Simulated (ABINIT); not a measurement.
## SnS in ABINIT: convergence with smearing width

The system is SnS.

```
CELL_PARAMETERS angstrom
0.00000 2.90000 2.90000
2.90000 0.00000 2.90000
2.90000 2.90000 0.00000
ATOMIC_POSITIONS crystal
Sn 0.50717 0.50291 0.49969
S 0.99627 0.01187 0.99932
```

The cell isn't the ideal one: atoms moved at random, drawn with an rms of 0.05 Å.

```yaml
Program: ABINIT 10.8.3 (patched build)
Task: single point
Functional: LDA
Potentials_or_basis: PseudoDojo NC SR LDA v0.4.1 standard
Cutoff: 980 eV
k_mesh: 5 × 5 × 5
Occupations: gaussian, width 0.272 eV
Spin: no spin polarisation
```

These are the settings of the first run; the series varies smearing width, with any setting tied to it.

Hardware: 1 thread of Arm Neoverse V2, on a shared host.

| smearing width | energy less the tightest run, at zero smearing (meV/atom) | SCF cycles | CPU time (s) | peak memory (GiB) |
| --- | --- | --- | --- | --- |
| 0.272 eV | 0.09 | 10 | 89 | 0.11 |
| 0.2 eV | 0.00 | 10 | 89 | 0.11 |
| 0.136 eV | 0.00 | 10 | 91 | 0.11 |
| 0.1 eV | 0.00 | 10 | 90 | 0.11 |
| 0.05 eV | 0.00 | 10 | 89 | 0.11 |
| 0.025 eV | 0.00 | 10 | 88 | 0.11 |
| 0.01 eV | 0.00 | 10 | 90 | 0.11 |

Against the tightest run, the energy stays within 1 meV/atom from 0.272 eV on. The tightest run that finished is the yardstick and may itself not be fully converged.
